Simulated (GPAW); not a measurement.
The system is BaTaO3.

```
Ta Ba O
1.0
     4.13085    0.00000    0.00000
     0.00000    4.13085    0.00000
     0.00000    0.00000    4.13085
Ta Ba O
1 1 3
Direct
  0.50000 0.50000 0.50000
  0.00000 0.00000 0.00000
  0.50000 0.50000 0.00000
  0.50000 0.00000 0.50000
  0.00000 0.50000 0.50000
```

The cell comes from a database or a generator and needn't be the stable form of this composition.

```yaml
Program: GPAW 26.7.0
Task: relaxation of cell and atoms
Functional: PBEsol
Dispersion: D3(BJ)+ATM
Potentials_or_basis: PAW data sets generated in the run's folder for this functional
Cutoff: 800 eV
Basis: pw
k_mesh: 6 × 6 × 6
Occupations: fermi-dirac, width 0.05 eV
Spin: no spin polarisation
```

At the start: pressure -9.6 GPa; volume 14.10 Å³/atom.

**Question.** How do energy, volume and symmetry change on relaxing?

**Answer.** Over 4 steps the energy falls by 22.7 meV/atom and the volume is 13.36 Å³/atom (-5.2 %); space group Pm-3m (No. 221, to 0.05 Å).

Step by step:
```tsv
step	energy change (eV)	largest force (eV/Å)	pressure (GPa)	volume (Å³)
1	0.0000	0.0000	-9.63	70.49
2	-0.0285	0.0000	-8.46	69.98
3	-0.1130	0.0000	0.69	66.58
4	-0.1137	0.0000	-0.04	66.82
```

Final structure:
```cif
data_structure
_symmetry_space_group_name_H-M 'P 1'
_symmetry_Int_Tables_number 1
_cell_length_a 4.0580
_cell_length_b 4.0580
_cell_length_c 4.0580
_cell_angle_alpha 90.000
_cell_angle_beta 90.000
_cell_angle_gamma 90.000
_cell_volume 66.82
loop_
_atom_site_label
_atom_site_type_symbol
_atom_site_fract_x
_atom_site_fract_y
_atom_site_fract_z
_atom_site_occupancy
Ta1 Ta 0.50000 0.50000 0.50000 1
Ba1 Ba 0.00000 0.00000 0.00000 1
O1 O 0.50000 0.50000 0.00000 1
O2 O 0.50000 0.00000 0.50000 1
O3 O 0.00000 0.50000 0.50000 1
```

Caveat: the real-space grid changes only in steps as the cell moves; an odd number of electrons without spin polarisation forces a metal; a magnetic or distorted state may lie lower; pairwise dispersion overbinds metals, which lowers pressure and volume.

Cost: the GPAW run behind this (5 atoms in its input) took 2.4 min of wall time on one thread of Arm Neoverse V2. The host was shared with other jobs, which can slow a run.
